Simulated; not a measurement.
## YAu, a database entry at a rescaled volume

```
Au Y
1.0
     3.56333    0.00000    0.00000
     0.00000    3.56333    0.00000
     0.00000    0.00000    3.56333
Au Y
1 1
Direct
  0.00000 0.00000 0.00000
  0.50000 0.50000 0.50000
```

Method: PBE, no spin polarisation; PAW, plane waves to 420 eV, 9×9×9 Γ-centred mesh, fermi-dirac occupations (width 0.0203 eV), atoms fixed.

Q: Is there a gap?

A: It is a metal, with about 1.1 states/eV a cell as the mean within 0.25 eV of the Fermi level, mostly Y d (63 %).

Q: Is the cell too large or too small?

A: The pressure is 3.3 GPa (compression positive), so with the atoms held at these fractions the cell would first expand.

Q: Is it stable against the elements?

A: -0.87 eV an atom against the elements' usual phases (free molecules for gases, crystals otherwise, with no correction for O₂ or N₂), so it is bound against them; other compounds may still compete. Relaxing would lower it.

Q: Give the Bader charges.

A: Bader charges in e: Y +1.61, Au -1.61. In the mean Y gives up most and Au takes most.

Q: What do density and ELF say about some of the short contacts?

A: Au–Y at 3.09 Å: least valence density 0.19 e/Å³ and ELF 0.19 there. Au–Au at 3.56 Å: least valence density 0.14 e/Å³ and ELF 0.26 there. Y–Y at 3.56 Å: least valence density 0.07 e/Å³ and ELF 0.08 there. Both are smooth PAW fields, read partly inside the augmentation spheres.

Origin: a database entry at a rescaled volume.

Run time: the run behind this (2 atoms in its input) took 8.7 s on one thread (processor not recorded). The program was a development build.
